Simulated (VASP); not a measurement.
Runs of VASP 6.6.1 on VRu. It takes space group Pm-3m (No. 221, cubic). The conventional cell has a = 2.990 Å, b = 2.990 Å, c = 2.990 Å, α = 90.00°, β = 90.00°, γ = 90.00°. Ru (site symmetry m-3m) has 8 V at 2.59 Å as nearest neighbours. V (site symmetry m-3m) has 8 Ru at 2.59 Å as nearest neighbours. 

| level | pressure (GPa) | moment (μB) |
| --- | --- | --- |
| RPBE | - | 0.00 |
| r2SCAN | 2.5 | 0.74 |
| BLYP | - | 0.00 |
| PBEsol | - | 0.00 |
| TPSS | (a) | 0.00 |

Alike in all rows: task band structure; potentials or basis VASP PAW PBE potentials, release 64 (Ru_pv, V_sv); spin collinear, ferromagnetic start; cell as given; k mesh 7 × 7 × 7; cutoff (eV) 520; smearing fermi-dirac 0.05 eV.

Fill in the values left out.

(a) -0.5.

Caveats: the PAW data sets were made with another functional, which shifts forces and pressure a little.

Runs at the PBE level aren't shown here.

Cost: 5 timed runs behind this (inputs of 2 atoms) needed 29 to 89 s of wall time each (median 37 s), on one MPI rank of Intel Xeon 6975P-C (Granite Rapids). The hosts were shared with other jobs, which can slow a run.
